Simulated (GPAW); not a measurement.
# Si (Cmce) in GPAW: further runs

One crystal, Si, is run at these levels: LDA; tasks: band structure, equation of state.

Program: GPAW 26.7.0. These are calculated values, not measurements. Logs are shortened: lines on timing, memory, paths and dates and some standing lists are left out, and cuts for length are marked. The log counts tension as positive stress, the text compression.

**1. The structure**

The structure is orthorhombic, space group Cmce (No. 64). Conventional cell: a = 8.750 Å, b = 5.155 Å, c = 5.183 Å, α = 90.00°, β = 90.00°, γ = 90.00°. Si (site symmetry 2) is surrounded by 10 Si at 2.60 to 2.84 Å. Si (site symmetry m) has 9 Si at 2.41 to 2.77 Å as nearest neighbours.

This isn't the form of Si at room conditions, which is diamond.

**2. Band structure, LDA**

Input file run.py:

```python
from ase import Atoms
from ase.dft.bandgap import bandgap
from ase.io import write
from ase.units import GPa
from gpaw import GPAW, PW

atoms = Atoms(['Si', 'Si', 'Si', 'Si', 'Si', 'Si', 'Si', 'Si'],
              cell=[[4.375222, -2.577344, 0.0],
                    [4.375222, 2.577344, 0.0],
                    [0.0, 0.0, 5.183067]],
              scaled_positions=[[0.794285, 0.794285, 0.0],
                                [0.294285, 0.294285, 0.5],
                                [0.205715, 0.205715, 0.0],
                                [0.705715, 0.705715, 0.5],
                                [0.15562, 0.84438, 0.67413],
                                [0.84438, 0.15562, 0.32587],
                                [0.34438, 0.65562, 0.17413],
                                [0.65562, 0.34438, 0.82587]],
              pbc=True)

calc = GPAW(mode=PW(600),
            xc='LDA',
            kpts={'size': (5, 5, 4), 'gamma': True},
            occupations={'name': 'fermi-dirac', 'width': 0.05},
            nbands=32,
            convergence={'density': 1e-05, 'energy': 1e-05},
            maxiter=150,
            txt='gpaw.txt')
atoms.calc = calc
energy = atoms.get_potential_energy()
forces = atoms.get_forces()
stress = atoms.get_stress()
calc.write('gs.gpw')
write('result.traj', atoms)
print(f'Energy: {energy:.6f} eV')
print('Forces (eV/A):')
print(forces.round(4))
print('Stress (GPa):', (stress / GPa).round(3))
print('Fermi level:', round(calc.get_fermi_level(), 4), 'eV')
print(f'Gap: {bandgap(calc)[0]:.4f} eV, direct: {bandgap(calc, direct=True)[0]:.4f} eV')

path = atoms.cell.bandpath('GXSRAZGYX1A1TY,ZT', npoints=100, eps=1e-4)
bs_calc = calc.fixed_density(kpts=path, symmetry='off', nbands=53,
                             convergence={'bands': 'CBM+6.0', 'eigenstates': 1e-6}, txt='bands.txt')
bs = bs_calc.band_structure()
bs.write('bs.json')
print(f'Gap on the path: {bandgap(bs_calc)[0]:.4f} eV')
```

Potentials or basis: the program's PAW data sets (release 1.2.1) made for this functional, pw.

On the command line:

```bash
$ OMP_NUM_THREADS=1 python run.py
```

gpaw.txt:

```text
__  _  _
 | _ |_)|_||  |
 |__||  | ||/\| - 26.7.0

Input parameters:
  mode=PW(ecut=600.0),
  convergence={'density': 1e-05, 'energy': 1e-05},
  kpts=MonkhorstPack(size=(5, 5, 4), gamma=True),
  maxiter=150,
  nbands=32,
  occupations=Occupations(name='fermi-dirac', width=0.05),
  xc=XC(name='LDA')

Diagonalizing LCAO Hamiltonian
Converting LCAO to pw mode

              SiSi

          Si       Si
               Si
             Si
        Si           Si

Atoms  # Å, Bohr magnetons
|   | symbol |        x |         y |        z |    initial magnetic moments |
|---|--------|----------|-----------|----------|-----------------------------|
| 0 |     Si | 6.950346 | -0.000000 | 0.000000 | ( 0.0000,  0.0000,  0.0000) |
| 1 |     Si | 2.575124 |  0.000000 | 2.591534 | ( 0.0000,  0.0000,  0.0000) |
| 2 |     Si | 1.800098 | -0.000000 | 0.000000 | ( 0.0000,  0.0000,  0.0000) |
| 3 |     Si | 6.175320 |  0.000000 | 2.591534 | ( 0.0000,  0.0000,  0.0000) |
| 4 |     Si | 4.375222 |  1.775171 | 3.494061 | ( 0.0000,  0.0000,  0.0000) |
| 5 |     Si | 4.375222 | -1.775171 | 1.689006 | ( 0.0000,  0.0000,  0.0000) |
| 6 |     Si | 4.375222 |  0.802173 | 0.902527 | ( 0.0000,  0.0000,  0.0000) |
| 7 |     Si | 4.375222 | -0.802173 | 4.280540 | ( 0.0000,  0.0000,  0.0000) |

Unit cell  # Å
| periodic |        x |         y |        z |  lengths |    angles |
|----------|----------|-----------|----------|----------|-----------|
|      yes | 4.375222 | -2.577344 | 0.000000 | 5.077920 | 90.000000 |
|      yes | 4.375222 |  2.577344 | 0.000000 | 5.077920 | 90.000000 |
|      yes | 0.000000 |  0.000000 | 5.183067 | 5.183067 | 61.002747 |

Number of symmetries: 4
Symmetry operations  # r_c * U_cc + t_c -> r_c
|   | kind |            matrix            |
|---|------|------------------------------|
| 0 |  E   |  1, 0, 0,  0, 1, 0,  0, 0, 1 |
| 1 |  C2  |  0, 1, 0,  1, 0, 0,  0, 0,-1 |
| 2 |  σ   |  0,-1, 0, -1, 0, 0,  0, 0, 1 |
| 3 |  i   | -1, 0, 0,  0,-1, 0,  0, 0,-1 |

BZ-sampling:
  Number of BZ points: 100
  Number of IBZ points: 33

  Monkhorst-Pack size: [5, 5, 4]
  Monkhorst-Pack shift: [0.0, 0.0, 0.125]

K-points  # in reciprocal-cell coordinates
|     |                                coordinates |     weight |
|-----|--------------------------------------------|------------|
|   0 | (  0.00000000,   0.00000000,   0.00000000) | 0.01000000 |
|   1 | (  0.00000000,   0.00000000,   0.25000000) | 0.02000000 |
|   2 | (  0.00000000,   0.00000000,   0.50000000) | 0.01000000 |
|   3 | (  0.20000000,  -0.20000000,  -0.25000000) | 0.02000000 |
|   4 | (  0.20000000,  -0.20000000,   0.00000000) | 0.02000000 |
|   5 | (  0.20000000,  -0.20000000,   0.25000000) | 0.02000000 |
|   6 | (  0.20000000,  -0.20000000,   0.50000000) | 0.02000000 |
|   7 | (  0.20000000,   0.00000000,  -0.25000000) | 0.04000000 |
|   8 | (  0.20000000,   0.00000000,   0.00000000) | 0.04000000 |
|   9 | (  0.20000000,   0.00000000,   0.25000000) | 0.04000000 |
| ... |                                            |            |
|  32 | (  0.40000000,   0.40000000,   0.50000000) | 0.02000000 |

Plane wave coefficients: 3925
Cutoff: 600.0 eV

Spin-components: 1 (collinear spins)
Bands:           32
Projectors:      40
Spin-degeneracy: 2
Datatype:        complex128

Parallelization:
  kpt:    1
  domain: 1
  band:   1

Density:
  Valence electrons: 32.0
  Components: 1
  Grid points: [30 30 30]
  Charge: 0.0  # |e|

Potential:
  Grid points: [30 30 30]

species:
  Si:
    name:    Silicon
    Z:       14.0
    valence: 4
    core:    10
    charge:  0.0  # [|e|]
    compensation charges:
      type: gauss
      rc: 0.33  # [Å]
      lmax: 2
    cutoffs:
      filter: 1.86  # [Å]
      core: 2.06  # [Å]
    projectors
    | kind |    occ | energy [eV] | rcut [Å] |
    |------|--------|-------------|----------|
    |   3s |  2.000 |     -10.878 |    1.058 |
    |   3p |  2.000 |      -4.162 |    1.058 |
    |    s |        |      16.334 |    1.058 |
    |    p |        |      23.049 |    1.058 |
    |    d |        |       0.000 |    1.058 |

    Using partial waves for Si as LCAO basis

Reference energy: -62869.705464  # eV

eigensolver:
  PPCG
  Converge bands: occupied
  niter=2

density mixing:
  MSR1-Mixer
  Pratt-step length: 0.05
  Maximum mixing coefficient: 0.75
  Old densities: 10
  SVD Regularization: 0.005
  Good broyden scale: 1.0
  Trust region scale: 1.0
  Backstep threshold: 4.0
  History deletion threshold: 6.0
  Fourier metric: weight=20.0, sigma=0.015

occupation numbers:
  Fermi-Dirac:
    width: 0.0500  # eV

poisson solver:
  ecut: 4800.0  # eV

xc functional:
  name: None

convergence criteria:
- Maximum integral of absolute [dens]ity change: 1e-05 electrons / valence electron
- Maximum [total energy] change in last 3 cyles: 1e-05 eV / valence electron
- Maximum integral of absolute [eigenst]ate change: 4e-08 eV^2 / valence electron
maximum number of iterations: 150

SCF iterations
|iter     | |      energy | eigst |  dens |
|---------|-|-------------|-------|-------|
|iter:   1| |  -44.695908 | +0.01 |       |
|iter:   2| |  -44.698696 | -2.86 | -1.16 |
|iter:   3| |  -44.677890 | -3.01 | -1.19 |
|iter:   4| |  -44.678406 | -3.90 | -1.81 |
|iter:   5| |  -44.678285 | -4.86 | -2.50 |
|iter:   6| |  -44.678180c| -5.53 | -2.77 |
|iter:   7| |  -44.678179c| -7.72c| -3.46 |
|iter:   8| |  -44.678179c| -8.16c| -4.23 |
|iter:   9| |  -44.678179c| -9.08c| -4.97 |
|iter:  10| |  -44.678179c| -9.88c| -6.15c|

Converged in 10 steps
Energy contributions relative to reference atoms: (reference = -62869.705464)

Energy contributions:
  Kinetic:          38.908419
  Coulomb:         -25.824100
  Zero:             -0.149170
  External:          0.000000
  Xc:              -57.598135
  Entropy:          -0.030387
  Spinorbit:         0.000000
  ----------------------------
  Free energy:     -44.693372
  Extrapolated:    -44.678179

dipole moment: (-0.000049, -0.000000, -22.689941)  # |e|*Ang

Fermi level: 8.920
Eigenvalues  # (at kpt = [0.000, 0.000, 0.000])
| band index |      eig [eV] | occ [0-2] |
|------------|---------------|-----------|
|          0 |        -5.263 |     2.000 |
|        ... |               |           |
|         12 |         6.749 |     2.000 |
|         13 |         6.750 |     2.000 |
|         14 |         6.799 |     2.000 |
|         15 |         7.193 |     2.000 |
|         16 |         7.294 |     2.000 |
|         17 |         7.300 |     2.000 |
[... 8 lines left out ...]
|         26 |        16.119 |     0.000 |
|         27 |        16.257 |     0.000 |
|        ... |               |           |
|         31 |        19.571 |     0.000 |

No gap
No difference between direct/indirect transitions

Forces  # eV/Ang
|        x |        y |        z |
|----------|----------|----------|
| -0.00007 |  0.00000 |  0.00000 |  # Si   0
| -0.00007 |  0.00000 |  0.00000 |  # Si   1
|  0.00007 |  0.00000 |  0.00000 |  # Si   2
|  0.00007 |  0.00000 |  0.00000 |  # Si   3
|  0.00000 |  0.06561 | -0.02165 |  # Si   4
|  0.00000 | -0.06561 |  0.02165 |  # Si   5
|  0.00000 | -0.06561 | -0.02165 |  # Si   6
|  0.00000 |  0.06561 |  0.02165 |  # Si   7

Stress tensor  # eV/Ang^3
|        x |        y |        z |
|----------|----------|----------|
| 0.013929 | 0.000000 | 0.000000 |
| 0.000000 | 0.019256 | 0.000000 |
| 0.000000 | 0.000000 | 0.019765 |

# Writing to gs.gpw (mode='')
```

Wall time 5 min (1 thread of Arm Neoverse V1, shared host); peak memory 0.73 GiB.

What came out:

- Free energy: -44.6934 eV
- Pressure: -2.8 GPa
- Largest force: 0.069 eV/Å
- Band gap along the path: none (metal or under the smearing width)

Forces on the atoms (eV/Å):
```
Si   0.000  0.000  0.000
Si   0.000  0.000  0.000
Si   0.000  0.000  0.000
Si   0.000  0.000  0.000
Si   0.000  0.066 -0.022
Si   0.000 -0.066  0.022
Si   0.000 -0.066 -0.022
Si   0.000  0.066  0.022
```

Stress tensor (GPa, compression positive):
```
-2.23  0.00  0.00
 0.00 -3.09  0.00
 0.00  0.00 -3.17
```

Levels at the corners of the path, in eV from the Fermi level:
```
point  band 12  band 13  band 14  band 15  band 16  band 17  band 18  band 19  band 20  band 21
    Γ    -2.21    -2.17    -2.17    -2.12    -1.73    -1.63    -1.62    -1.22    -1.10     0.87
    X    -4.19    -0.43     0.09     0.36     0.46     0.59     1.51     2.09     2.12     2.23
    S    -3.06    -1.89    -1.89    -1.43    -1.43     1.57     1.57     2.92     2.92     3.03
    R    -1.00    -0.70    -0.70    -0.41    -0.41    -0.33    -0.33     1.02     1.02     2.29
    A    -3.03    -0.96    -0.96     0.18     0.18     0.47     0.47     2.87     2.87     3.02
    Z    -5.12    -4.63    -4.63    -2.45    -2.45     3.67     3.67     3.76     3.76     4.07
    Γ    -2.21    -2.17    -2.17    -2.12    -1.73    -1.63    -1.62    -1.22    -1.10     0.87
    Y    -2.74    -1.88    -1.86    -1.19    -1.11     1.27     2.35     2.65     2.67     3.31
   X1    -4.19    -0.43     0.09     0.36     0.46     0.59     1.51     2.09     2.12     2.23
   A1    -3.03    -0.96    -0.96     0.18     0.18     0.47     0.47     2.87     2.87     3.02
    T    -0.93    -0.61    -0.61    -0.51    -0.51    -0.06    -0.06     0.90     0.90     2.42
    Y    -2.74    -1.88    -1.86    -1.19    -1.11     1.27     2.35     2.65     2.67     3.31
    Z    -5.12    -4.63    -4.63    -2.45    -2.45     3.67     3.67     3.76     3.76     4.07
    T    -0.93    -0.61    -0.61    -0.51    -0.51    -0.06    -0.06     0.90     0.90     2.42
```

**3. Equation of state, LDA**

Input file run.py:

```python
from ase import Atoms
from ase.eos import EquationOfState
from ase.io import Trajectory
from ase.units import GPa
from gpaw import GPAW, PW

atoms = Atoms(['Si', 'Si', 'Si', 'Si', 'Si', 'Si', 'Si', 'Si'],
              cell=[[4.375222, -2.577344, 0.0],
                    [4.375222, 2.577344, 0.0],
                    [0.0, 0.0, 5.183067]],
              scaled_positions=[[0.794285, 0.794285, 0.0],
                                [0.294285, 0.294285, 0.5],
                                [0.205715, 0.205715, 0.0],
                                [0.705715, 0.705715, 0.5],
                                [0.15562, 0.84438, 0.67413],
                                [0.84438, 0.15562, 0.32587],
                                [0.34438, 0.65562, 0.17413],
                                [0.65562, 0.34438, 0.82587]],
              pbc=True)

traj = Trajectory('eos.traj', 'w')
volumes, energies = [], []
for x in [0.94, 0.96, 0.98, 1.0, 1.02, 1.04, 1.06]:
    a = atoms.copy()
    a.set_cell(atoms.cell * x**(1 / 3), scale_atoms=True)
    calc = GPAW(mode=PW(600),
                xc='LDA',
                kpts={'size': (5, 5, 4), 'gamma': True},
                occupations={'name': 'fermi-dirac', 'width': 0.05},
                nbands=32,
                convergence={'density': 1e-05, 'energy': 1e-05},
                maxiter=150,
                txt=f'eos-{x:.2f}.txt')
    a.calc = calc
    energies.append(a.get_potential_energy(force_consistent=True))
    volumes.append(a.get_volume())
    p = -a.get_stress()[:3].mean() / GPa
    calc.write(f'eos-{x:.2f}.gpw')
    traj.write(a)
    print(f'{x:.2f} {volumes[-1]:10.4f} A^3 {energies[-1]:14.6f} eV {p:9.3f} GPa', flush=True)

v0, e0, B = EquationOfState(volumes, energies, eos='birchmurnaghan').fit()
print(f'V0 = {v0:.4f} A^3, E0 = {e0:.6f} eV, B0 = {B / GPa:.2f} GPa')
```

Potentials or basis: the program's PAW data sets (release 1.2.1) made for this functional, pw.

On the command line:

```bash
$ OMP_NUM_THREADS=1 python run.py
```

Standard output:

```text
__  _  _
 | _ |_)|_||  |
 |__||  | ||/\| - 26.7.0

Input parameters:
  mode=PW(ecut=600.0),
  convergence={'density': 1e-05, 'energy': 1e-05},
  kpts=MonkhorstPack(size=(5, 5, 4), gamma=True),
  maxiter=150,
  nbands=32,
  occupations=Occupations(name='fermi-dirac', width=0.05),
  xc=XC(name='LDA')

Diagonalizing LCAO Hamiltonian
Converting LCAO to pw mode

              SiSi

          Si       Si
               Si
             Si
        Si           Si

Atoms  # Å, Bohr magnetons
|   | symbol |        x |         y |        z |    initial magnetic moments |
|---|--------|----------|-----------|----------|-----------------------------|
| 0 |     Si | 6.808463 | -0.000000 | 0.000000 | ( 0.0000,  0.0000,  0.0000) |
| 1 |     Si | 2.522556 | -0.000000 | 2.538630 | ( 0.0000,  0.0000,  0.0000) |
| 2 |     Si | 1.763351 | -0.000000 | 0.000000 | ( 0.0000,  0.0000,  0.0000) |
| 3 |     Si | 6.049257 |  0.000000 | 2.538630 | ( 0.0000,  0.0000,  0.0000) |
[... 134 lines left out ...]
|iter:   5| |  -44.663621 | -4.95 | -2.52 |
|iter:   6| |  -44.663509c| -5.59 | -2.83 |
|iter:   7| |  -44.663509c| -7.95c| -3.48 |
|iter:   8| |  -44.663509c| -8.10c| -4.27 |
|iter:   9| |  -44.663509c| -9.01c| -5.04c|

Converged in 9 steps
Energy contributions relative to reference atoms: (reference = -62869.705464)

Energy contributions:
  Kinetic:          57.334934
  Coulomb:         -38.742480
  Zero:             -0.184676
  External:          0.000000
  Xc:              -63.056858
  Entropy:          -0.028859
  Spinorbit:         0.000000
  ----------------------------
  Free energy:     -44.677939
  Extrapolated:    -44.663509

dipole moment: (-0.000048, -0.000000, -22.201775)  # |e|*Ang

Fermi level: 9.711
Eigenvalues  # (at kpt = [0.000, 0.000, 0.000])
| band index |      eig [eV] | occ [0-2] |
|------------|---------------|-----------|
|          0 |        -5.056 |     2.000 |
|        ... |               |           |
|         12 |         7.357 |     2.000 |
|         13 |         7.423 |     2.000 |
|         14 |         7.478 |     2.000 |
|         15 |         7.830 |     2.000 |
|         16 |         8.243 |     2.000 |
|         17 |         8.301 |     2.000 |
[... 8 lines left out ...]
|         26 |        17.401 |     0.000 |
|         27 |        17.479 |     0.000 |
|        ... |               |           |
|         31 |        20.973 |     0.000 |

No gap
No difference between direct/indirect transitions

Stress tensor  # eV/Ang^3
|         x |         y |         z |
|-----------|-----------|-----------|
| -0.025693 | -0.000000 |  0.000000 |
| -0.000000 | -0.022145 | -0.000000 |
|  0.000000 | -0.000000 | -0.025103 |

# Writing to eos-0.94.gpw (mode='')
```

stdout:

```text
0.94   109.8796 A^3     -44.677939 eV     3.895 GPa
0.96   112.2175 A^3     -44.716332 eV     1.399 GPa
0.98   114.5553 A^3     -44.720253 eV    -0.833 GPa
1.00   116.8932 A^3     -44.693372 eV    -2.828 GPa
1.02   119.2311 A^3     -44.638976 eV    -4.607 GPa
1.04   121.5689 A^3     -44.560050 eV    -6.193 GPa
1.06   123.9068 A^3     -44.459284 eV    -7.603 GPa
V0 = 113.6570 A^3, E0 = -44.722588 eV, B0 = 107.08 GPa
```

eos-0.96.txt:

```text
SCF iterations
|iter     | |      energy | eigst |  dens |
|---------|-|-------------|-------|-------|
|iter:   1| |  -44.705890 | +0.03 |       |
|iter:   2| |  -44.709425 | -2.85 | -1.16 |
|iter:   3| |  -44.700697 | -2.95 | -1.18 |
|iter:   4| |  -44.701795 | -3.88 | -1.81 |
|iter:   5| |  -44.701778 | -4.93 | -2.51 |
[... 42 lines left out ...]
|         26 |        16.958 |     0.000 |
|         27 |        17.058 |     0.000 |
|        ... |               |           |
|         31 |        20.492 |     0.000 |

No gap
No difference between direct/indirect transitions

Stress tensor  # eV/Ang^3
|         x |         y |         z |
|-----------|-----------|-----------|
| -0.011109 |  0.000000 |  0.000000 |
|  0.000000 | -0.006806 | -0.000000 |
|  0.000000 | -0.000000 | -0.008273 |

# Writing to eos-0.96.gpw (mode='')
```

Wall time 9.1 min (1 thread of Arm Neoverse V1, shared host); peak memory 0.52 GiB.

Results:

```yaml
Equilibrium_volume: 14.21 Å³/atom
Bulk_modulus_at_fixed_shape_and_positions: 107 GPa
Pressure_derivative_of_the_bulk_modulus: 4.5
```

Energy against volume, from the lowest point:
| volume (Å³/atom) | energy (meV/atom) |
| --- | --- |
| 13.735 | 5.29 |
| 14.027 | 0.49 |
| 14.319 | 0.00 |
| 14.612 | 3.36 |
| 14.904 | 10.16 |
| 15.196 | 20.03 |
| 15.488 | 32.62 |

Caveat: the cell was scaled at fixed shape and fractional positions, which overstates the stiffness of a crystal with free parameters, most of all of layers and chains.
